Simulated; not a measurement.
## C: computed properties

Level of theory: DFT LDA, scalar-relativistic, plane waves, PAW.

Cutoff 420 eV; k points 18×18×18 on the computed 2-atom cell (Γ-centred); Gaussian smearing, width 0.02 eV; no spin polarisation.

The structure is relaxed at this level of theory with its symmetry kept. This form isn't the element's structure at ambient conditions.

```yaml
crystal:
  lattice:
    - [0.00000, 2.11665, 3.35975]
    - [1.22278, 0.00000, 3.35975]
    - [1.22278, 2.11665, 0.00000]
  atoms:
    - { symbol: C, position: [0.16671, 0.83329, 0.16671] }
    - { symbol: C, position: [0.83329, 0.16671, 0.83329] }
```

- Space group: Fmmm (No. 69)
- Volume per atom: 58.7 bohr³
- Formation energy from the elements' standard states (uncorrected): +0.002 eV/atom
- Kohn–Sham band gap: zero, with almost no states at the Fermi level
- Density of states at the Fermi level: 0.00 states/eV per cell (so small that it hangs on the mesh: a semimetal, or crossings between mesh points)
- Löwdin character within 0.5 eV of the Fermi level: C 2p 100 %

Each cell of C holds layers, and where no dispersion correction was added their binding is poorly described. The smearing is narrow for a metal on this mesh.

Time and hardware: 7 of the runs behind this (inputs of 2 to 4 atoms) needed 0.36 s to 3.6 min of wall time each (median 2.5 min), on 1 to 4 threads of AMD EPYC (Zen 3) or Intel Xeon Platinum 8488C (Sapphire Rapids), where recorded. Some hosts were shared with other jobs. The program was a development build.
